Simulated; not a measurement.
A run of the program is set up as follows.

Contents of input.yaml:

```yaml
crystal:
  lattice:
    - [3.179064, 0.0, 0.0]
    - [0.0, 3.179064, 0.0]
    - [0.0, 0.0, 3.179064]
  atoms:
    - { symbol: Ti, position: [0.0, 0.0, 0.0] }
    - { symbol: Al, position: [0.5, 0.5, 0.5] }
kpoints:
  mp_grid: { grid: [8, 8, 8] }
  band_path:
    path:
      - [0.0, 0.0, 0.0]
      - [0.0, 0.5, 0.0]
      - [0.5, 0.5, 0.0]
      - [0.0, 0.0, 0.0]
      - [0.5, 0.5, 0.5]
      - [0.0, 0.5, 0.0]
    npoints: 10
scf:
  occupations: { method: fermi_dirac, width: 0.05 }
hamiltonian:
  xc: r2scan
  pseudopotentials: { kind: all_electron, lapw: { basis_error: 0.001 } }
output:
  forces: true
  stress: true
  eigenvalues: true
```

Potentials or basis: all-electron LAPW, scalar-relativistic.

Command:

```bash
$ dft run input.yaml --threads 1 --pin off --max-ram 3072MiB --backend cpu --events-out ev --progress --plain --runs-dir out
```

Task: What does it give for the pressure?

Result: -0.7 GPa.

Task: What does it give for the band gap along the path?

Result: None (metal or under the smearing width).

Levels at the corners of the path, in eV from the Fermi level:
| point | band 9 | band 10 | band 11 | band 12 | band 13 | band 14 |
| --- | --- | --- | --- | --- | --- | --- |
| Γ | -9.88 | -1.61 | -1.61 | 2.04 | 2.04 | 2.04 |
| X | -6.44 | -5.60 | -0.65 | 0.29 | 0.29 | 2.26 |
| M | -5.22 | -2.40 | -2.40 | -1.62 | 0.88 | 0.88 |
| Γ | -9.88 | -1.61 | -1.61 | 2.04 | 2.04 | 2.04 |
| R | -3.26 | -3.26 | -3.26 | 0.94 | 2.88 | 2.88 |
| X | -6.44 | -5.60 | -0.65 | 0.29 | 0.29 | 2.26 |

Timing: the r2SCAN band structure behind this (2 atoms in its input) needed 9.1 s (wall time) on one thread of Arm Neoverse V2, with a peak memory of 0.31 GiB. The host was shared, so the time is rough. The program was a development build.
